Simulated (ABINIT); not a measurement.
ZrSnTe:

```
CELL_PARAMETERS angstrom
4.09708 0.00000 0.00000
0.00000 4.09708 0.00000
0.00000 0.00000 8.78584
ATOMIC_POSITIONS crystal
Te 0.00000 0.50000 0.38059
Te 0.50000 0.00000 0.61941
Sn 0.50000 0.50000 0.00000
Sn 0.00000 0.00000 0.00000
Zr 0.00000 0.50000 0.73643
Zr 0.50000 0.00000 0.26357
```

The cell comes from a database or a generator and needn't be the stable form of this composition.

- Program: ABINIT 10.8.3 (patched build)
- Task: relaxation of cell and atoms
- Functional: LDA
- Potentials or basis: JTH PAW LDA v2.0
- Cutoff: 599 eV
- k mesh: 5 × 5 × 2
- Occupations: fermi-dirac, width 0.05 eV
- Spin: no spin polarisation

At the start: pressure -5.1 GPa; volume 24.58 Å³/atom.

Problem. How do energy, volume and symmetry change on relaxing?

Solution. Over 7 steps the energy falls by 24.9 meV/atom and the volume is 23.16 Å³/atom (-5.8 %); space group P4/nmm (No. 129, to 0.05 Å).

The path:
```csv
step,energy change (eV),largest force (eV/Å),pressure (GPa),volume (Å³)
1,0.0000,0.1010,-5.14,147.48
2,-0.0659,0.1107,-3.92,145.17
3,-0.1462,0.1283,0.44,138.33
4,-0.1474,0.1162,0.01,138.91
5,-0.1478,0.1014,-0.06,139.01
6,-0.1491,0.0245,-0.14,139.09
7,-0.1493,0.0082,-0.06,138.96
```

Final structure:
```
CELL_PARAMETERS angstrom
4.01152 0.00000 0.00000
0.00000 4.01152 0.00000
0.00000 0.00000 8.63515
ATOMIC_POSITIONS crystal
Te 0.00000 0.50000 0.38276
Te 0.50000 0.00000 0.61724
Sn 0.50000 0.50000 0.00000
Sn 0.00000 0.00000 0.00000
Zr 0.00000 0.50000 0.73537
Zr 0.50000 0.00000 0.26463
```

The LDA cell relaxation behind this (6 atoms in its input) needed 3.5 min on 4 MPI ranks of Arm Neoverse V2. The command was `mpirun --bind-to none -np 4 abinit run.abi > log 2>&1`. The host was shared, so the time is rough.
